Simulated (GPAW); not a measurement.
GaSe: band structure with LDA

The system is GaSe.

```
Se Ga
1.0
     3.74200    0.00000    0.00000
    -1.87100    3.24067    0.00000
     0.00000    0.00000   15.91900
Se Ga
4 4
Cartesian
  1.8710 1.0802 6.3676
  0.0000 2.1604 14.3271
  1.8710 1.0802 1.5919
  0.0000 2.1604 9.5514
  1.8710 1.0802 13.1013
  0.0000 2.1604 5.1418
  1.8710 1.0802 10.7772
  0.0000 2.1604 2.8177
```

| Quantity | Value |
| --- | --- |
| Program | GPAW 26.7.0 |
| Task | band structure |
| Functional | LDA |
| Potentials or basis | the program's PAW data sets (release 1.2.1) made for this functional |
| Cutoff | 600 eV |
| Basis | pw |
| k mesh | 6 × 6 × 2 |
| Occupations | fermi-dirac, width 0.05 eV |
| Spin | no spin polarisation |
| Maxiter | 150 |
| Band path | GMKGALHA,LM,KH |
| Band points | 80 |

The pressure is -1.2 GPa. The largest force is 1.264 eV/Å and the band gap on the k mesh is 1.01 eV, direct. The band gap along the path is 1.01 eV, direct.

Forces in eV/Å, atoms in the order of the input:
```
Se   0.000  0.000 -0.491
Se   0.000  0.000 -0.490
Se   0.000  0.000  0.490
Se   0.000  0.000  0.491
Ga   0.000  0.000  1.264
Ga   0.000  0.000  1.264
Ga   0.000  0.000 -1.264
Ga   0.000  0.000 -1.264
```

Stress tensor (GPa, compression positive):
```
-2.09  0.00  0.00
 0.00 -2.09  0.00
 0.00  0.00  0.53
```

Levels at the corners of the path, in eV from the valence-band top:
| point | band 14 | band 15 | band 16 | band 17 | band 18 | band 19 | band 20 | band 21 | band 22 | band 23 |
| --- | --- | --- | --- | --- | --- | --- | --- | --- | --- | --- |
| Γ | -1.06 | -1.06 | -0.91 | -0.91 | 0.00 | 1.01 | 2.10 | 2.36 | 2.43 | 3.95 |
| M | -2.40 | -2.32 | -2.13 | -2.10 | -1.95 | 1.10 | 1.18 | 1.82 | 1.99 | 3.59 |
| K | -3.11 | -2.34 | -2.34 | -2.16 | -2.16 | 1.23 | 1.86 | 2.76 | 2.76 | 3.62 |
| Γ | -1.06 | -1.06 | -0.91 | -0.91 | 0.00 | 1.01 | 2.10 | 2.36 | 2.43 | 3.95 |
| A | -0.96 | -0.96 | -0.96 | -0.93 | -0.93 | 1.70 | 1.70 | 2.40 | 2.40 | 3.98 |
| L | -2.43 | -2.24 | -2.24 | -2.18 | -2.18 | 1.40 | 1.40 | 1.62 | 1.62 | 3.56 |
| H | -2.95 | -2.74 | -2.74 | -1.90 | -1.90 | 1.50 | 1.50 | 2.54 | 2.54 | 3.94 |
| A | -0.96 | -0.96 | -0.96 | -0.93 | -0.93 | 1.70 | 1.70 | 2.40 | 2.40 | 3.98 |
| L | -2.43 | -2.24 | -2.24 | -2.18 | -2.18 | 1.40 | 1.40 | 1.62 | 1.62 | 3.56 |
| M | -2.40 | -2.32 | -2.13 | -2.10 | -1.95 | 1.10 | 1.18 | 1.82 | 1.99 | 3.59 |
| K | -3.11 | -2.34 | -2.34 | -2.16 | -2.16 | 1.23 | 1.86 | 2.76 | 2.76 | 3.62 |
| H | -2.95 | -2.74 | -2.74 | -1.90 | -1.90 | 1.50 | 1.50 | 2.54 | 2.54 | 3.94 |

It took 8.6 min on 1 thread of Arm Neoverse V1, with other jobs on the host, peak memory 1 GiB.

Caveat: forces of over 1 eV/Å show positions far from the minimum, so gaps and moduli don't describe the material at rest. Expect the measured gap to be larger: semilocal functionals such as LDA lack the derivative discontinuity.
